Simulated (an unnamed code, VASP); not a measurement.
# Cross-check of Al31O48 (V_Al) between VASP and the unnamed code, part 2 of 2

Wanted: the spread between two codes on one cell, functional and k mesh. The cell is taken from a series of runs on this material, whose earlier steps may have relaxed, scaled, displaced or heated it; both programs get it as it stands.

VASP 6.6.1 and the unnamed code.

So far: The starting structure; the unnamed code: single point, r2SCAN.

### Step 3. VASP: single point, r2SCAN

Level of this step: r2SCAN, spin-polarised from a ferromagnetic start; plane waves and PAW (Al, O) (VASP).

The same cell, functional, mesh and smearing now go to VASP, with its own data sets.

Lines of VASP's logs that name or quote its potential files are left out.

Input file INCAR:

```
SYSTEM = Al31O48
PREC = Accurate
ENCUT = 580
EDIFF = 1E-06
NELM = 200
ISMEAR = -1
SIGMA = 0.01
LREAL = Auto
ALGO = Normal
METAGGA = R2SCAN
LASPH = .TRUE.
NELECT = 382
NBANDS = 248
ISPIN = 2
MAGMOM = -0 -0 -0 -0 -0 0 -0 -0 -0 0 -0 -0 -0 -0 -0 -0 -0 0 -0 -0 -0 -0 -0 -0 -0 -0 -0 0 -0 -0 -0 0 0 0 0 0 0 0 0 0.01 0.08 0.01 0.35 0.08 0.35 0 0.01 0 0.01 0.01 0 0 0.01 0 0.02 0.01 0.01 0.08 0 0.35 0 0 0 0.01 0.01 0.02 0 0.01 0.02 0.01 0 0 0 0 0.1 0 0 0.1 0.1
LORBIT = 11
LWAVE = .FALSE.
LCHARG = .FALSE.
ISIF = 2
ISYM = 0
NUPDOWN = 2
GGA_COMPAT = .FALSE.
LMIXTAU = .TRUE.
NCORE = 2
```

Input file POSCAR:

```
Al31O48
1.0
    4.7738674274      2.7561936443      8.6765380597
   -4.7738674274      2.7561936443      8.6765380597
    0.0000000000     -5.5123872885      8.6765380597
Al O
31 48
Direct
    0.3310762934      0.3299292156      0.3310440427
    0.0743067039      0.0731134180      0.0742773008
    0.1764245332      0.1752446515      0.1763785365
    0.3249105061      0.3219897561      0.8247723148
    0.4246729495      0.4262374998      0.9285829148
    0.0761909548      0.0737897383      0.5730302277
    0.1737641405      0.1751184782      0.6774306432
    0.3230476640      0.8236332507      0.3248944458
    0.4273981533      0.9274033041      0.4246416471
    0.0749904896      0.5719524179      0.0761792808
    0.1763009510      0.6762704388      0.1738052434
    0.3257437722      0.8230437114      0.8236247161
    0.4276659678      0.9237632559      0.9252060869
    0.0876203225      0.5681676967      0.5650243732
    0.1767860395      0.6756496776      0.6771231722
    0.8248089129      0.3236965473      0.3231339328
    0.9285669326      0.4235024384      0.4274138548
    0.5730732995      0.0750252863      0.0749985058
    0.6774441914      0.1726296111      0.1762770814
    0.8236265452      0.3246199471      0.8242182206
    0.9251932369      0.4265505094      0.9249411735
    0.5650063113      0.0864646863      0.5693060800
    0.6770864443      0.1756053617      0.6767834769
    0.8242294299      0.8224715861      0.3257999804
    0.9248864975      0.9241006803      0.4277042626
    0.5692934558      0.5638657514      0.0876104368
    0.6767281757      0.6759317281      0.1768219010
    0.8253625216      0.8241935566      0.8254345565
    0.9268412123      0.9257030476      0.9268185885
    0.5742784754      0.5730979003      0.5742743374
    0.6773617244      0.6762627981      0.6773974699
    0.2227486902      0.0267800468      0.3746803461
    0.4727142862      0.1245443325      0.2772336969
    0.0279532479      0.3735377119      0.2227482407
    0.3747120156      0.2215858242      0.0279529793
    0.1256591870      0.2760767790      0.4727458743
    0.2772347116      0.4716074904      0.1256716536
    0.2214908414      0.0261752766      0.8763900830
    0.4717572398      0.1239999402      0.7793194682
    0.0274147971      0.3749477985      0.7222522242
    0.3702326429      0.2086113626      0.5333156498
    0.1241647080      0.2773776423      0.9734340775
    0.2609497225      0.4750432954      0.6426891772
    0.2097913421      0.5321458465      0.3702050223
    0.4761992639      0.6414694599      0.2609475910
    0.0273141635      0.8752825733      0.2214615423
    0.3760484637      0.7211094480      0.0274568306
    0.1250975164      0.7781827972      0.4717837022
    0.2785129714      0.9722874631      0.1241306157
    0.2219970993      0.5290954264      0.8773073987
    0.4729611084      0.6240126492      0.7781077410
    0.0284427717      0.8747030958      0.7225815486
    0.3761451671      0.7206941247      0.5269250719
    0.1252198481      0.7783163074      0.9720162363
    0.2769704010      0.9664686722      0.6269029213
    0.7222199647      0.0263163631      0.3760824990
    0.9734413667      0.1229787247      0.2785502508
    0.5332932102      0.3690940019      0.2097795452
    0.8764135974      0.2203526648      0.0273438453
    0.6426708393      0.2597489164      0.4762310177
    0.7792766826      0.4706447973      0.1251397690
    0.7225897462      0.0273033937      0.8758278801
    0.9720345532      0.1240139958      0.7794807594
    0.5269032994      0.3749899363      0.7218380425
    0.8772511488      0.2208648529      0.5302761726
    0.6269047453      0.2758222837      0.9676238931
    0.7780818275      0.4718372164      0.6251419334
    0.7218322495      0.5257618533      0.3761634578
    0.9676344691      0.6257532894      0.2769541339
    0.5302799358      0.8761070906      0.2219975366
    0.8758279744      0.7214441925      0.0284247339
    0.6251304665      0.7769680133      0.4729660802
    0.7794748866      0.9708760544      0.1252158216
    0.7213753229      0.5273016984      0.8768053827
    0.9702773843      0.6256919995      0.7791820704
    0.5283928255      0.8756457102      0.7214199137
    0.8767814956      0.7202457529      0.5284001664
    0.6268112582      0.7780333640      0.9703026892
    0.7791689697      0.9691055328      0.6268867041
```

Input file KPOINTS:

```
Points of the shifted mesh
1
Reciprocal
 0.2500000000  0.2500000000  0.2500000000 1
```

Potentials, in the order of the species: Al and O (PBE family, release 64).

Started as:

```
$ mpirun -np 8 vasp_std
```

Numbers of over 12 decimals in the logs are rounded to 6 here.

What it wrote:

```text
[banner, memory and clock lines left out]
running    8 mpi-ranks, on    1 nodes
[...]
|                                                                             |
|               ----> ADVICE to this user running VASP <----                  |
|                                                                             |
|     You enforced a specific xc type in the INCAR file but a different       |
|     [... a line on the potential file left out ...]
|     I HOPE YOU KNOW WHAT YOU ARE DOING!                                     |
|                                                                             |

 LDA part: xc-table for (None), standard interpolation
 POSCAR, INCAR and KPOINTS ok, starting setup
[...]
entering main loop
       N       E                     dE             d eps       ncg     rms          rms(c)
DAV:   1     0.206126338734E+04    0.20613E+04   -0.22299E+05   992   0.165E+03
DAV:   2    -0.756207173521E+03   -0.28175E+04   -0.27499E+04  1184   0.348E+02
DAV:   3    -0.913900353821E+03   -0.15769E+03   -0.15672E+03  1200   0.852E+01
DAV:   4    -0.915777565595E+03   -0.18772E+01   -0.18726E+01  1168   0.101E+01
DAV:   5    -0.915809772846E+03   -0.32207E-01   -0.32178E-01  1176   0.128E+00BRMIX: very serious problems
 the old and the new charge density differ
 old charge density:   381.00000 new  382.00000
    0.496E+01
DAV:   6    -0.789093674384E+03    0.12672E+03   -0.18003E+02  1136   0.253E+01    0.196E+01
DAV:   7    -0.744900609837E+03    0.44193E+02   -0.24628E+01  1152   0.117E+01    0.166E+01
DAV:   8    -0.743940438051E+03    0.96017E+00   -0.71676E+00  1104   0.780E+00    0.973E+00
DAV:   9    -0.772313512845E+03   -0.28373E+02   -0.14183E+01  1112   0.922E+00    0.713E+00
[...]
DAV:  24    -0.744431228477E+03   -0.25689E-04   -0.72915E-06  1176   0.813E-03    0.170E-02
DAV:  25    -0.744431232755E+03   -0.42777E-05   -0.29737E-05  1056   0.113E-02    0.132E-02
DAV:  26    -0.744431232108E+03    0.64698E-06   -0.93049E-06  1040   0.795E-03
   1 F= -.74443123E+03 E0= -.74443123E+03  d E =-.104265E-04  mag=     2.0000
```

From OUTCAR (step 3):

```text
  FREE ENERGIE OF THE ION-ELECTRON SYSTEM (eV)
  ---------------------------------------------------
  free  energy   TOTEN  =      -744.4312321080 eV

  energy  without entropy=     -744.4312216815  energy(sigma->0) =     -744.43122689

 magnetization (x)
# of ion       s       p       d       tot
------------------------------------------
    1       -0.001  -0.001   0.000  -0.002
    2       -0.000  -0.000   0.000  -0.000
    3       -0.000  -0.000   0.000  -0.000
    4       -0.002  -0.002   0.000  -0.004
    5       -0.000  -0.000   0.000  -0.000
    6       -0.000   0.000   0.000   0.000
    7       -0.000  -0.001   0.000  -0.001
    8       -0.002  -0.002   0.000  -0.004
    9       -0.000  -0.000   0.000  -0.000
   10       -0.000   0.000   0.000   0.000
   11       -0.000  -0.001   0.000  -0.001
   12       -0.000  -0.000   0.000  -0.000
   13       -0.000  -0.000   0.000  -0.001
[...]
--------------------------------------------------
tot          0.016   1.723   0.000   1.739
```

The cell is charged against a uniform background.

The run ends at a pressure of 1.03 GPa, with forces up to 0.25 eV/Å.

### Step 4. Differences

Known differences besides the potentials themselves: VASP starts from the moments at which the unnamed code ended; VASP keeps PBE cores, the unnamed code makes them for the functional; the cutoff is 500 eV in the unnamed code and 580 eV in VASP (PREC = Accurate, projectors in real space); site moments are counted in spheres of each program's own size. Total energies have different zeros and are not compared.

Both answers:

```tsv
quantity	unnamed code	VASP	difference
total moment, fixed by the input (μB)	2.00	2.00	0.00
moment on O43 (μB)	0.35	0.35	0.00
moment on O60 (μB)	0.35	0.35	0.00
moment on O45 (μB)	0.35	0.35	0.00
moment on O78 (μB)	0.10	0.10	0.00
moment on O79 (μB)	0.10	0.10	0.00
moment on O75 (μB)	0.10	0.10	0.00
moment on O44 (μB)	0.08	0.08	0.00
moment on O41 (μB)	0.08	0.08	0.00
```

Forces on 7 of the 79 atoms, those with the largest forces and the largest differences (eV/Å; atoms numbered as in POSCAR):

```tsv
atom	unnamed code x, y, z	VASP x, y, z
Al4	0.132, -0.160, 0.106	0.141, -0.165, 0.127
Al8	-0.191, -0.031, 0.111	-0.199, -0.036, 0.131
Al14	-0.044, 0.119, -0.251	-0.054, 0.103, -0.226
Al16	0.063, 0.194, 0.110	0.061, 0.202, 0.129
Al22	-0.081, -0.103, -0.247	-0.062, -0.104, -0.221
Al26	0.125, -0.019, -0.246	0.117, -0.001, -0.221
Al27	0.094, 0.102, 0.106	0.103, 0.113, 0.094
```

The forces differ by 10 meV/Å r.m.s., which is 17.3 % of the r.m.s. force of 0.061 eV/Å (both taken over all components). The cell carries a charge of -1 e against a uniform background, so its pressure also hangs on how the neutralising background is counted, and in a defect's cell a gap may be the spacing between its levels.

### Step 5. Outcome

| Property | Result |
| --- | --- |
| r.m.s. force difference (single point, r2SCAN) | 10 meV/Å |

The r.m.s. force difference is 10 meV/Å (single point, r2SCAN), within the 12 meV/Å picked in this series as the mark of a large difference. Such differences can come from data sets, numerical settings and the points named under the comparisons, not from the functional's error against experiment.

[Lines on the potential files, build, host, timing and source positions are cut from VASP's logs without a mark.]

[Logs are printed without paths, hosts, clocks, repeated set-up lines and the standing remarks that a program may print on its own settings, such as how far it seeks lower states.]

[Hosts, paths, dates, database ids (printed as entryN), source tags and the programs' standing remarks are cut or masked in the printed files.]

[VASP runs that did not converge can be left out without a line of their own.]
